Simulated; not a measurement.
MgTl under strains and displacements

Computed with an electronic-structure code, DFT PBEsol, scalar-relativistic, plane waves, PAW.

Plane waves to 420 eV, a k mesh through Γ of 10×10×10 on the computed 2-atom cell and Gaussian smearing (0.10 eV); no spin polarisation.

Reference cell:

```xyz
2
Lattice="3.6350 0.0000 0.0000 0.0000 3.6350 0.0000 0.0000 0.0000 3.6350" Properties=species:S:1:pos:R:3 pbc="T T T"
Mg    0.0000    0.0000    0.0000
Tl    1.8175    1.8175    1.8175
```

Each variant moves atoms of this cell by the vectors given, if any (Å), and then applies a symmetric strain (tensor components, Cartesian axes). The reference cell isn't relaxed at this level. Energies are per atom at zero smearing, counted from the lowest variant. Pressure is positive in compression.

1. no strain; moves: Tl2 (0.000, 0.000, 0.150)
2. strain (xx yy zz yz xz xy, %) 3.49 4.51 3.60 6.00 0.00 0.00; moves: Mg1 (0.250, 0.000, 0.000); Tl2 (-0.250, 0.000, 0.000)
3. strain (xx yy zz yz xz xy, %) 5.42 3.78 4.46 1.00 1.00 -0.24; moves: Mg1 (0.030, 0.037, 0.036); Tl2 (-0.030, -0.037, -0.036)
4. strain (xx yy zz yz xz xy, %) -0.50 -3.02 -0.50 2.00 -0.33 0.94; moves: Mg1 (0.001, 0.063, 0.078); Tl2 (-0.001, -0.063, -0.078)

| variant | ΔE (meV/atom) | P (GPa) | largest force (eV/Å) | space group |
| --- | --- | --- | --- | --- |
| 1 | 0.0 | -0.30 | 0.25 | P4mm |
| 2 | 116.6 | -1.71 | 0.60 | P2 |
| 3 | 49.2 | -4.03 | 0.11 | P1 |
| 4 | 11.8 | 1.63 | 0.34 | P1 |

Spin–orbit coupling is left out, which can shift energies with elements as heavy as these.

Cost: 4 timed runs behind this (PBEsol single point; inputs of 2 atoms) took 3.6 to 20 s of wall time each, on one thread (processor not recorded). Launch command: `dft run input.yaml --threads 1 --pin off --max-ram 1331MiB --backend cpu --events-out ev --progress --plain --runs-dir out`. The program was a development build.
